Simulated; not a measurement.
# Computed properties of ScBRh₃

```xyz
5
Lattice="4.0780 0.0000 0.0000 0.0000 4.0780 0.0000 0.0000 0.0000 4.0780" Properties=species:S:1:pos:R:3 pbc="T T T"
Sc    0.0000    0.0000    0.0000
B     2.0390    2.0390    2.0390
Rh    0.0000    2.0390    2.0390
Rh    2.0390    0.0000    2.0390
Rh    2.0390    2.0390    0.0000
```

Atoms are numbered in the order listed.

The conventional cell has a = 4.078 Å, b = 4.078 Å, c = 4.078 Å, α = 90.00°, β = 90.00°, γ = 90.00°. Sc (atom 1) has 12 Rh at 2.88 Å as nearest neighbours. Around B (atom 2) lie 6 Rh at 2.04 Å. Around Rh (atom 3) lie 2 B at 2.04 Å.

The geometry is COD entry 1511312, unchecked; take it as a test cell.

Spin polarisation is left out, and whether a magnetic state lies lower isn't shown here.

All numbers are computed: DFT, PBE, all-electron LAPW, scalar-relativistic; DFT, PBE, PAW with the program's default frozen-core files, scalar-relativistic.

For LAPW: a Γ-centred 8×8×8 k mesh, Fermi–Dirac smearing of 0.05 eV, basis error target 0.5 meV/atom, no spin polarisation. PAW takes a cutoff of 420 eV at this cell. The runs share mesh, smearing and spin set-up. Values come from LAPW unless marked.

```yaml
Pressure_at_this_cell: 6.17 GPa
Band_gap: "none: with an odd electron count and no spin polarisation the bands can't all be full, a metal in this set-up (spin order or a larger cell could open a gap)"
Density_of_states_at_the_Fermi_level_0.2_eV_bin: 3.92 states/eV per cell
Löwdin_charges_with_0.31_e_of_the_cell_spilling_out_of_the_atomic_basis_so_their_sizes_and_signs_hang_on_that_basis: Sc1 0.57, B2 -0.76, Rh3 0.17 e
Bader_charges_from_the_PAW_run: Sc1 +1.60, B2 -0.01, Rh3 -0.53 e
Volume_per_atom: 13.56 Å³
```

Time and hardware: of two timed runs behind this (inputs of 5 atoms), the shorter took 19 s of wall time and the longer 46 s, on 2 threads (processor not recorded). The program was a development build.
